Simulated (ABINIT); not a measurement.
# ZrN (Fm-3m) in ABINIT: further runs

The runs below take ZrN through band structure, equation of state, with PBE, revPBE, LDA.

Program: ABINIT 10.8.3 (patched build). These are calculated values, not measurements. Logs are shortened: lines on timing, memory, paths and dates and some standing lists are left out, and cuts for length are marked. The log counts tension as positive stress, the text compression.

## (1) The structure

Symmetry: Fm-3m, No. 225, cubic system. Conventional cell: a = 4.600 Å, b = 4.600 Å, c = 4.600 Å, α = 90.00°, β = 90.00°, γ = 90.00°. Zr (site symmetry m-3m) has 6 N at 2.30 Å as nearest neighbours. Around N (site symmetry m-3m) lie 6 Zr at 2.30 Å.

## (2) Band structure, PBE, spin-orbit coupling, no magnetisation

File run.abi:

```
ndtset 2

pp_dirpath "./"
pseudos "Zr.GGA_PBE-JTH.xml, N.GGA_PBE-JTH.xml"

acell 3.2526911935 3.2526911935 3.2526911935 Angstrom
rprim
     0.0000000000     0.7071067812     0.7071067812
     0.7071067812     0.0000000000     0.7071067812
     0.7071067812     0.7071067812     0.0000000000
ntypat 2
znucl 40 7
natom 2
typat 1 2
xred
     0.5000000000     0.5000000000     0.5000000000
     0.0000000000     0.0000000000     0.0000000000

ecut 25.0
pawecutdg 47.0

ixc 11

occopt 3
tsmear 0.05 eV

nspinor 2
nspden 1
pawspnorb 1

nstep 100

iomode 3
prtwf 0
prteig 0
prtebands 0
enunit 1
prtden1 1
prtvha1 1
prtvclmb1 1
prtpot1 1

kptopt1 4
ngkpt1 10 10 10
nshiftk1 1
shiftk1 0.0 0.0 0.0
nband1 26
tolvrs1 1.0e-9

iscf2 -2
getden2 1
nband2 34
nbdbuf2 2
tolwfr2 1.0e-12
kptopt2 -9
ndivsm2 5
prteig2 1
kptbounds2
     0.0000000000     0.0000000000     0.0000000000
     0.5000000000     0.0000000000     0.5000000000
     0.5000000000     0.2500000000     0.7500000000
     0.3750000000     0.3750000000     0.7500000000
     0.0000000000     0.0000000000     0.0000000000
     0.5000000000     0.5000000000     0.5000000000
     0.6250000000     0.2500000000     0.6250000000
     0.5000000000     0.2500000000     0.7500000000
     0.5000000000     0.5000000000     0.5000000000
     0.3750000000     0.3750000000     0.7500000000
```

Potentials or basis: JTH PAW PBE v2.0.

The run is started by

```sh
$ abinit run.abi > log 2>&1
```

run.abo:

```text
.Version 10.8.3 of ABINIT
 DATASET    1 : space group F4 3 2 (#209); Bravais cF (face-center cubic)
================================================================================
 Values of the parameters that define the memory need for DATASET  1.
     intxc =       0    ionmov =       0      iscf =      17    lmnmax =      18
     lnmax =       6     mgfft =      30  mpssoang =       3    mqgrid =    3001
     natom =       2  nloc_mem =       2    nspden =       1   nspinor =       2
    nsppol =       1      nsym =      24    n1xccc =       1    ntypat =       2
    occopt =       3   xclevel =       2
       mpw =         991          nfft =       27000          nkpt =          55
 PAW method is used; the additional fine FFT grid is defined by:
   mgfftf=        40    nfftf =     64000
================================================================================
================================================================================

 DATASET    2 : space group F4 3 2 (#209); Bravais cF (face-center cubic)
================================================================================
 Values of the parameters that define the memory need for DATASET  2.
     intxc =       0    ionmov =       0      iscf =      -2    lmnmax =      18
     lnmax =       6     mgfft =      30  mpssoang =       3    mqgrid =    3001
     natom =       2  nloc_mem =       2    nspden =       1   nspinor =       2
    nsppol =       1      nsym =      24    n1xccc =       1    ntypat =       2
    occopt =       3   xclevel =       2
       mpw =         994          nfft =       27000          nkpt =          87
 PAW method is used; the additional fine FFT grid is defined by:
   mgfftf=        40    nfftf =     64000
================================================================================
================================================================================

--------------------------------------------------------------------------------
------------- Echo of variables that govern the present computation ------------
--------------------------------------------------------------------------------
 -outvars: echo values of preprocessed input variables --------
            acell      6.1466955279E+00  6.1466955279E+00  6.1466955279E+00 Bohr
              amu      9.12240000E+01  1.40067400E+01
             ecut      2.50000000E+01 Hartree
           enunit           1
           getden1          0
           getden2          1
             iscf1         17
             iscf2         -2
                       outvar_i_n : Printing only first  50 k-points.
              ixc          11
           jdtset        1    2
[... 1367 lines left out ...]
cartesian_forces: null
force_length_stats: {min: null, max: null, mean: null, }
...

 Integrated electronic density in atomic spheres:
 ------------------------------------------------
 Atom  Sphere_radius  Integrated_density
    1        2.22030          9.06797011
    2        1.20497          2.56923543

================================================================================

 ----iterations are completed or convergence reached----

 Mean square residual over all n,k,spin=   45.867E-14; max=  99.738E-14
 reduced coordinates (array xred) for    2 atoms
       0.500000000000      0.500000000000      0.500000000000
       0.000000000000      0.000000000000      0.000000000000

 cartesian coordinates (angstrom) at end:
    1      2.30000000007337     2.30000000007337     2.30000000007337
    2      0.00000000000000     0.00000000000000     0.00000000000000
 length scales=  6.146695527867  6.146695527867  6.146695527867 bohr
              =  3.252691193500  3.252691193500  3.252691193500 angstroms
 Eigenvalues (   eV  ) for nkpt=  87  k points:
 kpt#   1, nband= 34, wtk=  1.00000, kpt=  0.0000  0.0000  0.0000 (reduced coord)
 -35.36417  -35.36417  -14.18320  -14.18320  -12.42329  -12.42329  -12.42329  -12.42329
  -1.99086   -1.99086   11.56120   11.56120   11.62539   11.62539   11.62539   11.62539
  13.83474   13.83474   13.83474   13.83474   13.90947   13.90947   15.81487   15.81487
  15.81487   15.81487   17.03477   17.03477   23.41917   23.41917   36.49119   36.49119
  36.50106   36.57944
 kpt#   2, nband= 34, wtk=  1.00000, kpt=  0.0357  0.0000  0.0357 (reduced coord)
 -35.36195  -35.36195  -14.19012  -14.19012  -12.43595  -12.43595  -12.42798  -12.42798
  -1.95668   -1.95668   11.35224   11.35224   11.52937   11.52937   11.56969   11.56969
  13.79332   13.79332   13.94994   13.94994   14.00493   14.00493   15.83305   15.83305
  16.03246   16.03246   17.15238   17.15238   23.53541   23.53541   36.01265   36.01265
  36.11197   36.11197
 kpt#   3, nband= 34, wtk=  1.00000, kpt=  0.0714  0.0000  0.0714 (reduced coord)
 -35.35539  -35.35539  -14.21038  -14.21038  -12.47245  -12.47245  -12.44173  -12.44173
  -1.85870   -1.85870   10.77223   10.77223   11.38709   11.38709   11.43450   11.43450
  13.62593   13.62593   14.26053   14.26053   14.31044   14.31044   15.88722   15.88722
  16.42431   16.42431   17.60500   17.60500   23.87345   23.87345   35.05908   35.05908
[... 491 lines left out ...]
  20.62606   20.62606   24.13258   24.13258   25.32733   25.32733   26.72324   26.72324
  29.30433   29.30433
 kpt#  86, nband= 34, wtk=  1.00000, kpt=  0.3889  0.3889  0.7222 (reduced coord)
 -35.19178  -35.19178  -14.67471  -14.67471  -13.14918  -13.14918  -12.80616  -12.80616
  -0.79712   -0.79712    8.51753    8.51753    9.45906    9.45906    9.64380    9.64380
  13.95429   13.95429   17.42329   17.42329   17.71377   17.71377   19.34495   19.34495
  20.28709   20.28709   24.53434   24.53434   25.09043   25.09043   26.73348   26.73348
  29.85111   29.85111
 kpt#  87, nband= 34, wtk=  1.00000, kpt=  0.3750  0.3750  0.7500 (reduced coord)
 -35.18914  -35.18914  -14.67703  -14.67703  -13.14562  -13.14562  -12.82150  -12.82150
  -0.90644   -0.90644    8.77511    8.77511    9.51093    9.51093    9.82525    9.82525
  13.55262   13.55262   17.61090   17.61090   17.88195   17.88195   19.33202   19.33202
  19.91597   19.91597   24.59129   24.59129   24.76277   24.76277   27.11275   27.11275
  30.07644   30.07644

== END DATASET(S) ==============================================================
================================================================================

 -outvars: echo values of variables after computation  --------
            acell      6.1466955279E+00  6.1466955279E+00  6.1466955279E+00 Bohr
           etotal1    -5.7671426883E+01
            fcart1    -0.0000000000E+00 -0.0000000000E+00 -0.0000000000E+00
                      -0.0000000000E+00 -0.0000000000E+00 -0.0000000000E+00
            rprim      0.0000000000E+00  7.0710678120E-01  7.0710678120E-01
                       7.0710678120E-01  0.0000000000E+00  7.0710678120E-01
                       7.0710678120E-01  7.0710678120E-01  0.0000000000E+00
           strten1     4.3943653400E-05  4.3943653400E-05  4.3943653400E-05
                       0.0000000000E+00  0.0000000000E+00  0.0000000000E+00
           xangst      2.3000000001E+00  2.3000000001E+00  2.3000000001E+00
                       0.0000000000E+00  0.0000000000E+00  0.0000000000E+00
             xred      5.0000000000E-01  5.0000000000E-01  5.0000000000E-01
                       0.0000000000E+00  0.0000000000E+00  0.0000000000E+00
 Calculation completed.
```

Wall time 4.1 min (1 thread of Arm Neoverse V1, shared host); peak memory 0.18 GiB.

Results:

```
Free energy                                           : -1569.3195 eV
Band gap on the k mesh                                : none (metal or under the smearing width)
Valence electrons inside the program's atomic spheres : Zr 9.07; N 2.57
```

Levels at the corners of the path, in eV from the Fermi level:
```csv
point,band 14,band 15,band 16,band 17,band 18,band 19
Γ,-2.66,-2.66,-2.66,-0.45,-0.45,-0.45
X,-3.47,-3.25,-3.25,-3.14,-3.14,3.28
W,-4.84,-4.69,-4.69,0.96,0.96,0.99
K,-4.78,-4.46,-4.46,-0.74,-0.74,3.32
Γ,-2.66,-2.66,-2.66,-0.45,-0.45,-0.45
L,-5.68,-5.67,-5.67,2.92,2.92,2.99
U,-4.78,-4.46,-4.46,-0.74,-0.74,3.32
W,-4.84,-4.69,-4.69,0.96,0.96,0.99
L,-5.68,-5.67,-5.67,2.92,2.92,2.99
K,-4.78,-4.46,-4.46,-0.74,-0.74,3.32
```

Caveat: the cutoff is too short for stress, so the log's stress isn't used.

## (3) Equation of state, revPBE

File run.abi:

```
# Datasets: one volume each
ndtset 7
getwfk -1
scalecart1 3*0.9795861087
scalecart2 3*0.9864848297
scalecart3 3*0.9932883884
scalecart4 3*1.0000000000
scalecart5 3*1.0066227096
scalecart6 3*1.0131594038
scalecart7 3*1.0196128224

# Pseudopotentials
pp_dirpath "./"
pseudos "Zr.GGA_PBE-JTH.xml, N.GGA_PBE-JTH.xml"

# Structure
acell 6.1466955236 6.1466955236 6.1466955236
rprim
     0.0000000000     0.7071067812     0.7071067812
     0.7071067812     0.0000000000     0.7071067812
     0.7071067812     0.7071067812     0.0000000000
ntypat 2
znucl 40 7
natom 2
typat 1 2
xred
     0.5000000000     0.5000000000     0.5000000000
     0.0000000000     0.0000000000     0.0000000000

# Plane-wave basis
ecut 25.0
pawecutdg 47.0

# k points
kptopt 1
ngkpt 10 10 10
nshiftk 1
shiftk 0.0 0.0 0.0

# Exchange and correlation
ixc 14

# Bands and occupations
nband 13
occopt 3
tsmear 0.05 eV

# SCF cycle
nstep 100
tolvrs 1.0e-9

# Output
iomode 3
prtwf 1
prtden 0
prteig 0
prtebands 0
enunit 1
```

Potentials or basis: JTH PAW PBE v2.0.

The run is started by

```sh
$ abinit run.abi > log 2>&1
```

run.abo:

```text
.Version 10.8.3 of ABINIT
 DATASET    1 : space group Fm -3 m (#225); Bravais cF (face-center cubic)
================================================================================
 Values of the parameters that define the memory need for DATASET  1.
     intxc =       0    ionmov =       0      iscf =      17    lmnmax =      18
     lnmax =       6     mgfft =      30  mpssoang =       3    mqgrid =    3001
     natom =       2  nloc_mem =       2    nspden =       1   nspinor =       1
    nsppol =       1      nsym =      48    n1xccc =       1    ntypat =       2
    occopt =       3   xclevel =       2
       mpw =         930          nfft =       27000          nkpt =          47
 PAW method is used; the additional fine FFT grid is defined by:
   mgfftf=        40    nfftf =     64000
================================================================================
================================================================================
[... 71 lines left out ...]
 DATASET    7 : space group Fm -3 m (#225); Bravais cF (face-center cubic)
================================================================================
 Values of the parameters that define the memory need for DATASET  7.
     intxc =       0    ionmov =       0      iscf =      17    lmnmax =      18
     lnmax =       6     mgfft =      30  mpssoang =       3    mqgrid =    3001
     natom =       2  nloc_mem =       2    nspden =       1   nspinor =       1
    nsppol =       1      nsym =      48    n1xccc =       1    ntypat =       2
    occopt =       3   xclevel =       2
       mpw =        1050          nfft =       27000          nkpt =          47
 PAW method is used; the additional fine FFT grid is defined by:
   mgfftf=        40    nfftf =     64000
================================================================================
================================================================================

--------------------------------------------------------------------------------
------------- Echo of variables that govern the present computation ------------
--------------------------------------------------------------------------------
 -outvars: echo values of preprocessed input variables --------
            acell      6.1466955236E+00  6.1466955236E+00  6.1466955236E+00 Bohr
              amu      9.12240000E+01  1.40067400E+01
             ecut      2.50000000E+01 Hartree
           enunit           1
[... 333 lines left out ...]

 getcut : COMMENT -
  Note that boxcut > 2.2 ; recall that boxcut=Gcut(box)/Gcut(sphere) = 2
  is sufficient for exact treatment of convolution.
  Such a large boxcut is a waste : you could raise ecut
  e.g. ecut=   30.265794 Hartrees makes boxcut=2

 Fine grid specifications (used for densities):

 getcut: wavevector=  0.0000  0.0000  0.0000  ngfft=  40  40  40
         ecut(hartree)=     47.000   => boxcut(ratio)=   2.13754
--------------------------------------------------------------------------------
[... 1052 lines left out ...]
-Cartesian components of stress tensor (GPa)         [Pressure= -1.1287E+01 GPa]
- sigma(1 1)=  1.12867942E+01  sigma(3 2)=  0.00000000E+00
- sigma(2 2)=  1.12867942E+01  sigma(3 1)=  0.00000000E+00
- sigma(3 3)=  1.12867942E+01  sigma(2 1)=  0.00000000E+00

== END DATASET(S) ==============================================================
================================================================================

 -outvars: echo values of variables after computation  --------
            acell      6.1466955236E+00  6.1466955236E+00  6.1466955236E+00 Bohr
           etotal1    -5.7575111251E+01
           etotal2    -5.7576883315E+01
           etotal3    -5.7577978469E+01
           etotal4    -5.7578456539E+01
           etotal5    -5.7578381967E+01
           etotal6    -5.7577809657E+01
           etotal7    -5.7576786578E+01
            fcart1    -0.0000000000E+00 -0.0000000000E+00 -0.0000000000E+00
                      -0.0000000000E+00 -0.0000000000E+00 -0.0000000000E+00
            fcart2    -0.0000000000E+00 -0.0000000000E+00 -0.0000000000E+00
                      -0.0000000000E+00 -0.0000000000E+00 -0.0000000000E+00
            fcart3    -0.0000000000E+00 -0.0000000000E+00 -0.0000000000E+00
                      -0.0000000000E+00 -0.0000000000E+00 -0.0000000000E+00
            fcart4    -0.0000000000E+00 -0.0000000000E+00 -0.0000000000E+00
                      -0.0000000000E+00 -0.0000000000E+00 -0.0000000000E+00
            fcart5    -0.0000000000E+00 -0.0000000000E+00 -0.0000000000E+00
                      -0.0000000000E+00 -0.0000000000E+00 -0.0000000000E+00
[... 38 lines left out ...]
                       0.0000000000E+00  0.0000000000E+00  0.0000000000E+00
           xangst1     2.2530480485E+00  2.2530480485E+00  2.2530480485E+00
                       0.0000000000E+00  0.0000000000E+00  0.0000000000E+00
           xangst2     2.2689151068E+00  2.2689151068E+00  2.2689151068E+00
                       0.0000000000E+00  0.0000000000E+00  0.0000000000E+00
           xangst3     2.2845632918E+00  2.2845632918E+00  2.2845632918E+00
                       0.0000000000E+00  0.0000000000E+00  0.0000000000E+00
           xangst4     2.2999999985E+00  2.2999999985E+00  2.2999999985E+00
                       0.0000000000E+00  0.0000000000E+00  0.0000000000E+00
           xangst5     2.3152322305E+00  2.3152322305E+00  2.3152322305E+00
                       0.0000000000E+00  0.0000000000E+00  0.0000000000E+00
           xangst6     2.3302666272E+00  2.3302666272E+00  2.3302666272E+00
                       0.0000000000E+00  0.0000000000E+00  0.0000000000E+00
           xangst7     2.3451094900E+00  2.3451094900E+00  2.3451094900E+00
                       0.0000000000E+00  0.0000000000E+00  0.0000000000E+00
             xred      5.0000000000E-01  5.0000000000E-01  5.0000000000E-01
                       0.0000000000E+00  0.0000000000E+00  0.0000000000E+00
 Calculation completed.
```

Run time: 2.5 min. Hardware: 1 thread of Arm Neoverse V1, shared host; peak memory 0.15 GiB.

Results:

- Equilibrium volume: 12.25 Å³/atom
- Bulk modulus: 240 GPa
- Pressure derivative of the bulk modulus: 4.2

Energy against volume, from the lowest point:
```
volume (Å³/atom)  energy (meV/atom)
          11.437              45.51
          11.680              21.40
          11.924               6.50
          12.167               0.00
          12.410               1.01
          12.654               8.80
          12.897              22.72
```

Caveat: the cutoff is too short for stress, so the log's stress isn't used; pressures at fixed basis lie under the slope of the energies; the PAW data sets were made with another functional, which shifts forces and pressure a little. revPBE gives volumes clearly too large for solids.

(Continued in part 2 of 2.)
